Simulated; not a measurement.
The system is CuO.

```
CELL_PARAMETERS angstrom
4.16094 0.00000 0.00000
0.00000 4.16094 0.00000
0.00000 0.00000 3.88764
ATOMIC_POSITIONS crystal
Cu 0.97755 0.98817 0.96033
Cu 0.03967 0.52611 0.51817
Cu 0.48116 0.99342 0.50592
O 0.01104 0.50282 0.97548
O 0.46136 0.98875 0.98674
O 0.02922 0.00073 0.55336
```

The cell comes from a database or a generator and needn't be the stable form of this composition.

The cell isn't the ideal one: all atoms moved at random, sigma 0.1 Å a component.

* Program: an electronic-structure code
* Task: relaxation of cell and atoms
* Functional: r2SCAN
* Potentials or basis: built-in PAW
* Cutoff: 500 eV (not typed: the program's choice for these potentials)
* k mesh: 7 × 7 × 7
* Occupations: fermi-dirac, width 0.05 eV
* Spin: no spin polarisation

At the start: volume 11.22 Å³/atom.

Task: Where does the relaxation end?

Result: It ends after 7 steps and the volume is 10.88 Å³/atom (-3.0 %); space group P4/mmm (No. 123, to 0.05 Å).

The path:
```csv
step,energy change (eV),largest force (eV/Å),volume (Å³)
1,0.0000,9.7584,67.31
2,-1.1009,5.8218,66.26
3,-2.0035,0.1112,65.42
4,-2.0071,0.0023,65.52
5,-2.0080,0.0009,65.36
6,-2.0082,0.0001,65.28
7,-2.0063,0.0001,65.28
```

Final structure:
```xyz
6
Lattice="4.1195 0.0000 0.0000 0.0000 4.1195 0.0000 0.0000 0.0000 3.8467" Properties=species:S:1:pos:R:3 pbc="T T T"
Cu    4.1194    4.1195    3.8468
Cu    0.0001    2.0598    1.9234
Cu    2.0597    4.1195    1.9234
O     0.0000    2.0598    3.8467
O     2.0597    4.1195    3.8468
O     0.0000    0.0000    1.9234
```

Caveat: the plane-wave basis is chosen anew once the cell has moved, so the energies of steps on either side of that aren't comparable; an odd number of electrons without spin polarisation forces a metal; a magnetic or distorted state may lie lower; the run has no spin polarisation; the PAW data sets come from PBE, with cores solved anew for the run's functional, which leaves a small shift of forces and pressure.

The r2SCAN cell relaxation behind this (6 atoms in its input) took 9.8 min (wall time) on 2 threads of Arm Neoverse V2, with a peak memory of 0.81 GiB. The command was `dft run input.yaml --threads 2 --pin off --max-ram 5632MiB --backend cpu --events-out ev --progress --plain --runs-dir out`. The host was shared, so the time is rough. The program was a development build.
